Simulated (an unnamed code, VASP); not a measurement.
**SiC and the functional, program beside program**

The cell as given:

```cif
data_structure
_symmetry_space_group_name_H-M 'F-43m'
_symmetry_Int_Tables_number 216
_cell_length_a 4.3580
_cell_length_b 4.3580
_cell_length_c 4.3580
_cell_angle_alpha 90.000
_cell_angle_beta 90.000
_cell_angle_gamma 90.000
_cell_volume 82.77
loop_
_atom_site_label
_atom_site_type_symbol
_atom_site_symmetry_multiplicity
_atom_site_Wyckoff_symbol
_atom_site_fract_x
_atom_site_fract_y
_atom_site_fract_z
_atom_site_occupancy
Si1 Si 4 a 0.00000 0.00000 0.00000 1
C1 C 4 c 0.25000 0.25000 0.25000 1
```

Kept alike: task relaxation of cell and atoms; k mesh 10 × 10 × 10; occupations fermi-dirac, width 0.05 eV; no spin polarisation. The mesh is that of the run's cell of 2 atoms. No spin-orbit coupling.

- A: unnamed code, all-electron LAPW, scalar-relativistic
- B: VASP; PBE PAW files C, Si, 600 eV (BLYP, PBE, PBEsol, RPBE, revPBE); LDA PAW files C, Si, 600 eV (LDA)

```csv
functional,A: volume (Å³/atom),B: volume (Å³/atom)
BLYP,10.737,10.761
LDA,10.140,?
PBE,10.501,10.493
PBEsol,10.335,10.346
RPBE,10.661,10.630
revPBE,10.621,10.596
```

Values on potentials made for another functional: some of B. Values hold for each row's relaxed cell, which stops near the pressure aimed at (zero).

Estimate the value left open.

In the median of the other rows B lies -0.008 Å³/atom from the other column, which points to 10.132; the run gave 10.152 Å³/atom, +0.020 from it.

Wall times: BLYP cell relaxation in the unnamed code, 22 s on one thread. Between them, the runs used one thread of Arm Neoverse V1 or Intel Xeon 6975P-C (Granite Rapids). The hosts were shared, and the unnamed code was a development build.
